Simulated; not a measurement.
Input and output of a zone-centre phonon calculation by perturbation theory on a 2-atom cell of CdSe (F-43m) from a materials database (PBEsol). Cell and atoms come from a relaxation with PBEsol.

Input file:
```yaml
crystal:
  lattice:
    - [0.0, 3.041150175, 3.041150175]
    - [3.041150175, 0.0, 3.041150175]
    - [3.041150175, 3.041150175, 0.0]
  atoms:
    - { symbol: Cd, position: [0.0, 0.0, 0.0] }
    - { symbol: Se, position: [0.75, 0.75, 0.75] }
kpoints:
  mp_grid: { grid: [6, 6, 6] }
hamiltonian:
  xc: pbesol
scf:
  occupations: { method: fixed }
phonons:
  method: dfpt
  dielectric: true
  qpoints: [[0, 0, 0]]
  rigid_motions: translations
```

Run as `dft run input.yaml --threads 2 --pin off --max-ram 29491MiB --backend cpu --events-out ev --progress --plain --runs-dir out`. It took 27 s on 2 threads of AMD EPYC 7R13 Processor (Zen 3), on a shared host, load about 1.9 per core; peak host memory 0.7 GiB.

Abridged output:
```
Pseudopotential: Cd, paw, valence charge 20, recommended cutoff 420 eV (normal)
Pseudopotential: Se, paw, valence charge 16, recommended cutoff 420 eV (normal)
Functional definition: PBEsol
Crystal: 2 atoms, lattice volume = 56.253 Å³
Basis set: ecut = 420 eV, 1067 PW (Γ)
Bands: 22, of which v1, the nominal top of the filled ones, is band 18 counted from 1 (17 counted from 0)
Symmetry: 24 space group operations
k-points: 46 of 216 (irreducible under 4 space group operations, time reversal used)
WARN: field response: ε∞ stands inside a basis, on 8×8×8 points; the force constants stand on the 6×6×6 k-mesh, whose period is 9.14 times the interband length at k = (0.0000, 0.0000, 0.0000), direct gap 0.478 eV, under 14 […]
Free energy (F): -13609.404651 eV
Fermi energy:    7.347751 eV
--- Band table (eV; the first three rows and the last of 46) ---
  k-point 0: bands = […, -0.5639, -0.1829, -0.1829, 7.3478, 7.3478, 7.3478, 7.8262, 13.2128, 13.2128, 13.2128]
  k-point 1: bands = […, -0.4773, -0.1839, -0.1839, 5.6043, 7.1351, 7.1351, 9.1674, 12.9515, 13.5384, 13.5384]
  k-point 2: bands = […, -0.1759, -0.1731, -0.1731, 3.7842, 6.7600, 6.7600, 9.6554, 13.7850, 13.7850, 13.7873]
  k-point 45: bands = […, -0.2160, -0.1724, 0.2457, 3.2723, 4.9908, 5.7732, 11.7099, 12.5522, 13.8280, 15.6862]
--- Phonons (Γ-DFPT): 2 representative perturbations + reference, on 46 of 216 k-points ---
  Γ frequencies (cm⁻¹): 0.00 0.00 0.00 166.46 166.46 166.46
  ε∞ (high-frequency dielectric tensor):
        8.250878     0.000000     0.000000
        0.000000     8.250878     0.000000
        0.000000     0.000000     8.250878
  ε⁰ (static dielectric tensor: ions relaxed, cell fixed):
       11.673045     0.000000     0.000000
        0.000000    11.673045     0.000000
        0.000000     0.000000    11.673045
  ε⁰ − ε∞ (ionic part):
        3.422167     0.000000     0.000000
        0.000000     3.422167     0.000000
        0.000000     0.000000     3.422167
  Born effective charges Z* (e; rows j = field, columns β = displacement):
    site 0:
         2.24242    0.00000    0.00000
         0.00000    2.24242    0.00000
         0.00000    0.00000    2.24242
    site 1:
        -2.24242    0.00000    0.00000
         0.00000   -2.24242    0.00000
         0.00000    0.00000   -2.24242
  ε∞ is read to err by 2.4e-2, Z* by 2.2e-2 e
  optical modes at Γ without the LO–TO term, one row a degenerate level:
      ω (cm⁻¹)  modes    IR ((D/Å)²/amu)
        166.46      3             7.5031
  optical modes at Γ + LO–TO along q̂ = [1.0000, 0.0000, 0.0000]:
      ω (cm⁻¹)  modes    IR ((D/Å)²/amu)
        166.46      2             5.0020
        198.00      1             2.5010
  optical modes at Γ + LO–TO along q̂ = [0.0000, 1.0000, 0.0000]: as above
  optical modes at Γ + LO–TO along q̂ = [0.0000, 0.0000, 1.0000]: as above
```

The rows of the band table are 0: (0, 0, 0) = Γ, 1: (0, 0, 1/6), 2: (0, 0, 1/3), 45: (-1/2, 1/6, -1/6).

The optical mode at Γ lies at 166 cm⁻¹ without the longitudinal term. With the long-range field the highest mode reaches 198 cm⁻¹. By the program's warning the force constants, and with them frequencies and ε⁰, aren't converged on this mesh. The electronic dielectric tensor ε∞ is 8.25 in all directions. With the ions relaxed, ε⁰ is 11.7 in all directions. Born charges, averaged over directions: Cd +2.24, Se -2.24 e.

The values are computed, spin-unpolarised, and not measurements.

Spin-orbit coupling is left out.
